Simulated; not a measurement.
Input and command of a calculation (plane waves; scalar-relativistic PAW potentials unless the input names others):

```yaml
crystal:
  lattice:
    - [0.0, 2.7350468774, 2.7350468774]
    - [2.7350468774, 0.0, 2.7350468774]
    - [2.7350468774, 2.7350468774, 0.0]
  atoms:
    - { symbol: Si, position: [0.75, 0.75, 0.75] }
    - { symbol: Si, position: [0.5, 0.5, 0.5] }
basis:
  ecutwfc: 420
kpoints:
  mp_grid: { grid: [1, 1, 1] }
hamiltonian:
  xc: pbe
scf:
  occupations: { method: gaussian, width: 0.02 }
  max_iter: 100
output:
  forces: true
  eigenvalues: true
  stress: true
```

```bash
dft run input.yaml --threads 8 --pin off --max-ram 20480MiB --backend cpu --events-out ev --progress --plain --runs-dir out
```

Abridged log:
```
Pseudopotentials: kind: paw
Pseudopotential: Si, paw, valence charge 4, recommended cutoff 420 eV (normal)
Functional definition: PBE
Crystal: 2 atoms, lattice volume = 40.919 Å³
Basis set: ecut = 420 eV, 821 PW (Γ), exchange–correlation on 54×54×54 points (8 copies of the dense FFT grid, shifted against one another)
Bands: 8, of which v1, the nominal top of the filled ones, is band 4 counted from 1 (3 counted from 0)
Symmetry: 48 space group operations
Space group: Fd-3m (ITA 227), of the structure as read, at distance tolerance 3.4e-5 Å
k-points: 1
Initial density: superposition of atomic densities (neutral atoms: chi_scale 0, normalization atom), corrected by the library's trained network
Initial wavefunctions: pseudopotential atomic-orbital guess
Functional: x = pbe(κ = 0.804, μ = 0.21951497), c = pbe(β = 0.06672455)
SCF iter   1: F=—  HF=-1255.229592 eV  |F-HF|=—  |Δ(HF+E_count)|=         —  Δρ=6.36e-2  dr2=1.56e0  ethr=1.77e-3  ⟨swp⟩=6.0  Hψ=69  notcnv=0
SCF iter   2: F=—  HF=-1254.858629 eV  |F-HF|=—  |Δ(HF+E_count)|=   3.71e-1  Δρ=2.79e-2  dr2=2.71e-1  ethr=1.77e-3  ⟨swp⟩=2.0  Hψ=23  notcnv=0
SCF iter   3: F=—  HF=-1254.815909 eV  |F-HF|=—  |Δ(HF+E_count)|=   4.27e-2  Δρ=2.01e-3  dr2=1.01e-3  ethr=1.77e-3  ⟨swp⟩=2.0  Hψ=16  notcnv=0
SCF iter   4: F=—  HF=-1254.817169 eV  |F-HF|=—  |Δ(HF+E_count)|=   1.26e-3  Δρ=1.28e-4  dr2=3.34e-6  ethr=1.26e-5  ⟨swp⟩=2.0  Hψ=16  notcnv=0
SCF iter   5: F=—  HF=-1254.817164 eV  |F-HF|=—  |Δ(HF+E_count)|=   4.46e-6  Δρ=1.53e-5  dr2=6.41e-8  ethr=4.17e-8  ⟨swp⟩=2.0  Hψ=12  notcnv=0
SCF iter   6: F=-1254.817164 eV  HF=-1254.817164 eV  |F-HF|=1.56e-10  |Δ(HF+E_count)|=   1.87e-7  Δρ=6.29e-7  dr2=6.76e-11  ethr=8.01e-10  ⟨swp⟩=2.0  Hψ=28  notcnv=0
SCF 1 converged in 6 iterations: F = -1254.817164 eV  dr2 = 6.76e-11
SCF converged after 6 iterations
Free energy (F): -1254.817164 eV
Harris-Foulkes:  -1254.817164 eV  (|F-HF|=1.56e-10)
Internal energy: -1254.817164 eV  (E = F + TS)
E sigma→0 (E₀):  -1254.817164 eV
Fermi energy:    8.128713 eV
--- Forces (eV/Å), atoms counted from 1 ---
  atom   1  Si     0.00000000     0.00000000     0.00000000
  atom   2  Si     0.00000000     0.00000000     0.00000000
--- Stress (GPa, compression-positive) ---
       39.201540       0.000000       0.000000
        0.000000      39.201540       0.000000
        0.000000       0.000000      39.201540
  P = ⅓ Tr σ = 39.2015 GPa (392.015 kbar)
```

Task: What is wrong with this input?

Result: The fault is one k-point for a small cell (kpoints.mp_grid.grid: [8, 8, 8] → [1, 1, 1], the first being the value of the sound run). Setting it back cures it. The run converged all the same, with an energy at zero smearing 8.4 eV/atom above the reference's, pressure 39.20 GPa, largest force 0.000 eV/Å, gap on the mesh 2.28 eV, so convergence alone doesn't show that an input is right. A reference run on usual settings, whose relaxation ended at this geometry, converged, and the end of its own relaxation has pressure 0.01 GPa, largest force 0.000 eV/Å, gap on the mesh 0.65 eV.

Time: 0.11 s on 8 threads of AMD EPYC 9R45 96-Core Processor (Zen 5), on a shared host, peak memory 0.31 GiB.